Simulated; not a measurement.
ScGa3:

```
Ga Sc
1.0
     4.09500    0.00000    0.00000
     0.00000    4.09500    0.00000
     0.00000    0.00000    4.09500
Ga Sc
3 1
Direct
  0.50000 0.50000 0.00000
  0.50000 0.00000 0.50000
  0.00000 0.50000 0.50000
  0.00000 0.00000 0.00000
```

Base run:

* Program: an electronic-structure code
* Functional: RPBE
* Potentials or basis: built-in PAW
* Cutoff: 420 eV (not typed: the program's choice for these potentials)
* k mesh: 7 × 7 × 7
* Occupations: gaussian, width 0.02 eV
* Spin: no spin polarisation

Its results: band gap on the k mesh none (metal or under the smearing width); pressure 3.6 GPa.

Q: The run is repeated on the same cell with these changes: functional from RPBE to PBE; occupations from gaussian, width 0.02 eV to gaussian, width 0.05 eV. What comes out?

A: Band gap on the k mesh none (metal or under the smearing width); pressure 1.3 GPa.

Caveats: the PAW data sets come from PBE, with cores solved anew for the run's functional, which leaves a small shift of forces and pressure (some runs).

Wall time of the runs with 4 atoms in the input: RPBE single point, 0.89 s on 2 threads of Intel Xeon Platinum 8488C (Sapphire Rapids); PBE single point, 0.96 s on 2 threads of Intel Xeon 6975P-C (Granite Rapids). Each time covers all that its run computed. The hosts were shared, and the program was a development build.
